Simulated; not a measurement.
Runs of the program on Sr. Symmetry: Im-3m, No. 229, cubic system. Conventional cell: a = 4.870 Å, b = 4.870 Å, c = 4.870 Å, α = 90.00°, β = 90.00°, γ = 90.00°. Around Sr (site symmetry m-3m) lie 8 Sr at 4.22 Å. This isn't the form of Sr at room conditions, which is fcc.

```csv
task,level,potentials or basis,spin,fixed moment (μB),cell,k mesh,cutoff (eV),smearing,magnetic field,sphere radius (all atoms),crystal symmetry,basis xc grid,other functionals evaluated on the density,basis error allowed,other keys,mesh quality,gap on the mesh (eV),pressure (GPa)
magnetic field,PBEsol+D3(BJ)+ATM,"all-electron LAPW, scalar-relativistic","non-collinear, random start",-,cell squeezed,6 × 6 × 6,176,gaussian 0.05 eV,1000 T,1.415 Å,-,-,-,0.002 eV/atom,hamiltonian.pseudopotentials.lapw.muffin_tin_radii = 1.415,coarse,none,-0.8
single point,PBE,"all-electron LAPW, scalar-relativistic",off,-,as given,3 × 3 × 3,66,fermi-dirac 0.04 eV,-,-,-,-,-,0.002 eV/atom,-,coarse,none,-0.3
projected density of states,r2SCAN+D3(BJ)+ATM,all-electron PAW datasets made for the crystal,off,-,cell strained at random at fixed volume,8 × 8 × 8,200,fermi-dirac 0.15 eV,-,-,-,-,-,-,-,not flagged,none,-0.5
atomic charges,r2SCAN,"all-electron LAPW, scalar-relativistic",off,-,volume scaled by 1.15,8 × 8 × 8,64,methfessel-paxton 0.05 eV,-,-,-,-,-,0.001 eV/atom,-,not flagged,none,(a)
single point,r2SCAN-PBE,"all-electron LAPW, inner shells corrected to Dirac's equation","collinear, random start",1.0,cell stretched,8 × 8 × 8,71,gaussian 0.15 eV,-,-,detect False,4,"LDA, revPBE, RPBE",0.001 eV/atom,crystal.symmetry = detect False; basis.xc_grid = 4,not flagged,-,-0.8
```

Question: Estimate the missing entries.

Answer: (a) -1.5.

Caveats: some runs use coarse meshes; the cell was measured hot, at 901 K; pairwise dispersion overbinds metals, which lowers pressure and volume (some runs); the k mesh is thin for a metal, which can move the energy by tens of meV per atom (some runs); the starting moments weren't kept (some runs); the program warned that the printed levels may be off, so bands, gaps and densities of states are rough (some runs); the total moment is fixed, so each spin has its own Fermi level (some runs).

A k mesh can miss the band edges, and the runs leave out spin-orbit coupling on Sr.

A gap of «none» marks a metal or a gap under the smearing width.

The runs don't all hold the same shells in valence.

Time and hardware: 5 timed runs behind this took 0.35 to 95 s of wall time each (median 21 s), on one thread of Intel Xeon 6975P-C (Granite Rapids) or Intel Xeon Platinum 8488C (Sapphire Rapids). Among them: PBE single point, 0.35 s; r2SCAN-PBE single point, 48 s. Launch command: `dft run input.yaml --threads 1 --pin off --max-ram 2560MiB --backend cpu --events-out ev --progress --plain --runs-dir out`. The times give a sense of scale, and aren't a controlled comparison. The hosts were shared with other jobs. The program was a development build.
